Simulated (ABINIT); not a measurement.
# CaSi2 (P-3m1) in ABINIT: equation of state with WC

Aim: the equation of state of CaSi2 with WC.

All numbers are computed with ABINIT 10.8.3 (patched build); they aren't measurements. Logs are shortened: lines on timing, memory, paths and dates and some standing lists are left out, and cuts for length are marked. The log counts tension as positive stress, the text compression.

### Step 1. The crystal as given

The structure is trigonal, space group P-3m1 (No. 164). Conventional cell: a = 3.850 Å, b = 3.850 Å, c = 5.200 Å, α = 90.00°, β = 90.00°, γ = 120.00°. Ca (site symmetry -3m) has 6 Si at 3.04 Å as nearest neighbours. Around Si (site symmetry 3m) lie 3 Si at 2.45 Å.

Measurements of this composition are mostly on another form, of space group No. 166.

### Step 2. Equation of state, WC

run.abi

```
ndtset 7
getwfk -1
scalecart1 3*0.9795861087
scalecart2 3*0.9864848297
scalecart3 3*0.9932883884
scalecart4 3*1.0000000000
scalecart5 3*1.0066227096
scalecart6 3*1.0131594038
scalecart7 3*1.0196128224

pp_dirpath "./"
pseudos "Ca.GGA_PBE-JTH.xml, Si.GGA_PBE-JTH.xml"

acell 3.85 3.85 5.2 Angstrom
rprim
     1.0000000000     0.0000000000     0.0000000000
    -0.5000000000     0.8660254038     0.0000000000
     0.0000000000     0.0000000000     1.0000000000
ntypat 2
znucl 20 14
natom 3
typat 1 2 2
xred
     0.0000000000     0.0000000000     0.0000000000
     0.6666666667     0.3333333333     0.6000000000
     0.3333333333     0.6666666667     0.4000000000

ecut 19.0
pawecutdg 38.0

kptopt 1
ngkpt 8 8 5
nshiftk 1
shiftk 0.0 0.0 0.0

ixc 23

nband 13
occopt 3
tsmear 0.05 eV

nstep 100
tolvrs 1.0e-9

iomode 3
prtwf 1
prtden 0
prteig 0
prtebands 0
enunit 2
```

Potentials or basis: JTH PAW PBE v2.0.

The run is started by

```bash
$ abinit run.abi > log 2>&1
```

run.abo:

```text
.Version 10.8.3 of ABINIT
 DATASET    1 : space group P-3 m 1 (#164); Bravais hP (primitive hexag.)
================================================================================
 Values of the parameters that define the memory need for DATASET  1.
     intxc =       0    ionmov =       0      iscf =      17    lmnmax =      18
     lnmax =       6     mgfft =      40  mpssoang =       3    mqgrid =    3001
     natom =       3  nloc_mem =       2    nspden =       1   nspinor =       1
    nsppol =       1      nsym =      12    n1xccc =       1    ntypat =       2
    occopt =       3   xclevel =       2
       mpw =        1693          nfft =       36000          nkpt =          40
 PAW method is used; the additional fine FFT grid is defined by:
   mgfftf=        54    nfftf =     86400
================================================================================
================================================================================
[... 71 lines left out ...]
 DATASET    7 : space group P-3 m 1 (#164); Bravais hP (primitive hexag.)
================================================================================
 Values of the parameters that define the memory need for DATASET  7.
     intxc =       0    ionmov =       0      iscf =      17    lmnmax =      18
     lnmax =       6     mgfft =      40  mpssoang =       3    mqgrid =    3001
     natom =       3  nloc_mem =       2    nspden =       1   nspinor =       1
    nsppol =       1      nsym =      12    n1xccc =       1    ntypat =       2
    occopt =       3   xclevel =       2
       mpw =        1901          nfft =       36000          nkpt =          40
 PAW method is used; the additional fine FFT grid is defined by:
   mgfftf=        60    nfftf =    121500
================================================================================
================================================================================

--------------------------------------------------------------------------------
------------- Echo of variables that govern the present computation ------------
--------------------------------------------------------------------------------
 -outvars: echo values of preprocessed input variables --------
            acell      7.2754455847E+00  7.2754455847E+00  9.8265758547E+00 Bohr
              amu      4.00780000E+01  2.80855000E+01
             ecut      1.90000000E+01 Hartree
           enunit           2
           getwfk          -1
              ixc          23
           jdtset        1    2    3    4    5    6    7
         kptrlatt        8    0    0      0    8    0      0    0    5
          kptrlen1     4.81298860E+01
          kptrlen2     4.84688400E+01
          kptrlen3     4.88031185E+01
          kptrlen4     4.91328793E+01
          kptrlen5     4.94582721E+01
          kptrlen6     4.97794387E+01
          kptrlen7     5.00965137E+01
            natom           3
            nband          13
           ndtset           7
            ngfft          30      30      40
[... 91 lines left out ...]

 chkinp: Checking input parameters for consistency, jdtset=   1.

 chkinp: Checking input parameters for consistency, jdtset=   2.
[... 40 lines left out ...]
 getcut: wavevector=  0.0000  0.0000  0.0000  ngfft=  40  40  54
         ecut(hartree)=     38.000   => boxcut(ratio)=   2.02159

--- Pseudopotential description ------------------------------------------------
- pspini: atom type   1  psp file is ./Ca.GGA_PBE-JTH.xml
 Pseudopotential format is: paw10
 basis_size (lnmax)=  6 (lmn_size= 18), orbitals=   0   0   1   1   2   2
 Spheres core radius: rc_sph= 1.91415326
 Shapefunction is SIN type: shapef(r)=[sin(pi*r/rshp)/(pi*r/rshp)]**2
 Radius for shape functions =  1.70813664
 Compensation charge density is not taken into account in XC energy/potential

- pspini: atom type   2  psp file is ./Si.GGA_PBE-JTH.xml
 Pseudopotential format is: paw10
 basis_size (lnmax)=  4 (lmn_size=  8), orbitals=   0   0   1   1
 Spheres core radius: rc_sph= 1.90944987
 Shapefunction is BESSEL type: shapef(r,l)=aa(1,l)*jl(q(1,l)*r)+aa(2,l)*jl(q(2,l)*r)
 Radius for shape functions =  1.60149249
 Compensation charge density is not taken into account in XC energy/potential

   4.62407592E+02                                ecore*ucvol(ha*bohr**3)
--------------------------------------------------------------------------------

[... 1356 lines left out ...]
-Cartesian components of stress tensor (GPa)         [Pressure= -5.8481E+00 GPa]
- sigma(1 1)=  4.90031863E+00  sigma(3 2)=  0.00000000E+00
- sigma(2 2)=  4.90031863E+00  sigma(3 1)=  0.00000000E+00
- sigma(3 3)=  7.74367118E+00  sigma(2 1)=  0.00000000E+00

== END DATASET(S) ==============================================================
================================================================================

 -outvars: echo values of variables after computation  --------
            acell      7.2754455847E+00  7.2754455847E+00  9.8265758547E+00 Bohr
           etotal1    -4.5035770267E+01
           etotal2    -4.5035838564E+01
           etotal3    -4.5035486725E+01
           etotal4    -4.5034762222E+01
           etotal5    -4.5033700298E+01
           etotal6    -4.5032335385E+01
           etotal7    -4.5030697572E+01
            fcart1    -0.0000000000E+00  5.8168119751E-29 -1.1564823173E-18
                      -0.0000000000E+00 -2.0358841913E-28 -1.5200190740E-02
                      -0.0000000000E+00  1.4542029938E-28  1.5200190740E-02
            fcart2    -5.0022784659E-29  2.0216467731E-28  1.1564823173E-18
                      -2.0009113863E-28 -5.7761336376E-28 -1.5750961967E-02
                       2.5011392329E-28  3.7544868644E-28  1.5750961967E-02
            fcart3    -0.0000000000E+00 -0.0000000000E+00 -0.0000000000E+00
                      -0.0000000000E+00 -0.0000000000E+00 -1.6216570552E-02
                      -0.0000000000E+00 -0.0000000000E+00  1.6216570552E-02
            fcart4     4.9346718205E-29  2.8490341039E-29 -0.0000000000E+00
[... 52 lines left out ...]
           xangst3     0.0000000000E+00  0.0000000000E+00  0.0000000000E+00
                       1.9120801477E+00  1.1039399880E+00  3.0990597718E+00
                      -1.1619787779E-16  2.2078799760E+00  2.0660398479E+00
           xangst4     0.0000000000E+00  0.0000000000E+00  0.0000000000E+00
                       1.9250000000E+00  1.1113992682E+00  3.1200000000E+00
                       7.0946523536E-18  2.2227985364E+00  2.0800000000E+00
           xangst5     0.0000000000E+00  0.0000000000E+00  0.0000000000E+00
                       1.9377487160E+00  1.1187597428E+00  3.1406628540E+00
                       6.6228550864E-18  2.2375194856E+00  2.0937752360E+00
           xangst6     0.0000000000E+00  0.0000000000E+00  0.0000000000E+00
                       1.9503318523E+00  1.1260246200E+00  3.1610573399E+00
                      -1.0911989059E-16  2.2520492399E+00  2.1073715599E+00
           xangst7     0.0000000000E+00  0.0000000000E+00  0.0000000000E+00
                       1.9627546831E+00  1.1331969447E+00  3.1811920059E+00
                      -3.8597236710E-16  2.2663938893E+00  2.1207946706E+00
             xred      0.0000000000E+00  0.0000000000E+00  0.0000000000E+00
                       6.6666666667E-01  3.3333333333E-01  6.0000000000E-01
                       3.3333333333E-01  6.6666666667E-01  4.0000000000E-01
 Calculation completed.
```

It took 3.3 min on 1 thread of Arm Neoverse V1, shared host; peak memory 0.17 GiB.

What came out:

| Item | Value |
| --- | --- |
| Equilibrium volume | 21.20 Å³/atom |
| Bulk modulus at fixed shape and positions | 67 GPa |
| Pressure derivative of the bulk modulus | 4.1 |

Energy against volume, from the lowest point:
```
volume (Å³/atom)  energy (meV/atom)
          20.915               0.62
          21.360               0.00
          21.805               3.19
          22.250               9.76
          22.695              19.40
          23.140              31.78
          23.585              46.63
```

Caveat: pressures at fixed basis lie under the slope of the energies; the cell was scaled at fixed shape and fractional positions, which overstates the stiffness of a crystal with free parameters, most of all of layers and chains; the PAW data sets were made with another functional, which shifts forces and pressure a little.
